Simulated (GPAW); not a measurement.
Runs of GPAW 26.7.0 on Pb. It takes space group Fm-3m (No. 225, cubic). Conventional cell: a = 4.950 Å, b = 4.950 Å, c = 4.950 Å, α = 90.00°, β = 90.00°, γ = 90.00°. Pb (site symmetry m-3m) has 12 Pb at 3.50 Å as nearest neighbours. 

```tsv
level	cell	target pressure	gap on the mesh (eV)	pressure (GPa)	relaxed volume (Å³/atom)
PBEsol+D4	relaxed	-	none	0.1	(a)
PBEsol	relaxed to 2 GPa	2 GPa	none	2.0	-
PBEsol	relaxed to 20 GPa	20 GPa	none	20.0	-
PBEsol+D3(BJ)+ATM	relaxed	-	none	0.0	28.49
PBEsol	relaxed to 10 GPa	10 GPa	none	9.9	-
PBEsol	relaxed to 5 GPa	5 GPa	none	5.0	-
```

Alike in all rows: task relaxation of cell and atoms; potentials or basis PAW data sets generated in the run's folder for this functional, pw; no spin polarisation; k mesh 9 × 9 × 9; cutoff (eV) 600; smearing fermi-dirac 0.05 eV.

Q: Fill in the values left out.

A: (a) 28.94.

Caveats: the real-space grid changes only in steps as the cell moves; pairwise dispersion overbinds metals, which lowers pressure and volume (some runs); the volume moved by over 15 % at a fixed basis, so the end points are rough (some runs).

A k mesh can miss the band edges, and the runs leave out spin-orbit coupling on Pb.

A gap of «none» marks a metal or a gap under the smearing width.

Timing: 6 timed runs behind this took 15 to 42 s of wall time each (median 38 s), on one thread of Intel Xeon 6975P-C (Granite Rapids) or Intel Xeon Platinum 8259CL (Skylake/Cascade Lake). Among them: PBEsol+D4 cell relaxation, 15 s; PBEsol cell relaxation (4 runs), 37 to 42 s each. Each time covers all that its run computed. The hosts were shared with other jobs.
